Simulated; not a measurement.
YOF, a database entry at a rescaled volume

```yaml
crystal:
  lattice:
    - [1.89976, 1.09683, 6.30086]
    - [-1.89976, 1.09683, 6.30086]
    - [0.00000, -2.19366, 6.30086]
  atoms:
    - { symbol: Y, position: [0.24120, 0.24120, 0.24120] }
    - { symbol: Y, position: [0.75880, 0.75880, 0.75880] }
    - { symbol: F, position: [0.37200, 0.37200, 0.37200] }
    - { symbol: F, position: [0.62800, 0.62800, 0.62800] }
    - { symbol: O, position: [0.11700, 0.11700, 0.11700] }
    - { symbol: O, position: [0.88300, 0.88300, 0.88300] }
```

Single point with r2SCAN, no spin polarisation. Cutoff 500 eV, PAW datasets, 8×8×8 Γ-centred k mesh, fermi-dirac filling (width 0.1 eV).

- Contacts: Y–O at 2.24 Å: least valence density 0.46 e/Å³ and ELF 0.17 there. Y–F at 2.42 Å: least valence density 0.25 e/Å³ and ELF 0.07 there. F–F at 2.64 Å: least valence density 0.11 e/Å³ and ELF 0.03 there, a closed-shell (ionic or weak) contact. Both are smooth PAW fields, read partly inside the augmentation spheres.
- Band edges: Within 0.7 eV of the edges, the states project mainly on O p (83 %) below the gap and on Y d (80 %) and O p (14 %) above it.
- Forces: The largest is on O5 (and as large on other atoms): 1.03 eV/Å, components (0.00, 0.00, 1.03). It makes 102° with the line to a nearest neighbour, Y2 at 2.24 Å.
- Electronic structure: The gap is 5.37 eV, direct at the points sampled. A semilocal functional usually gives too small a gap.

Origin: a database entry at a rescaled volume.

The run behind this (6 atoms in its input) took 66 s on one thread (processor not recorded). The program was a development build.
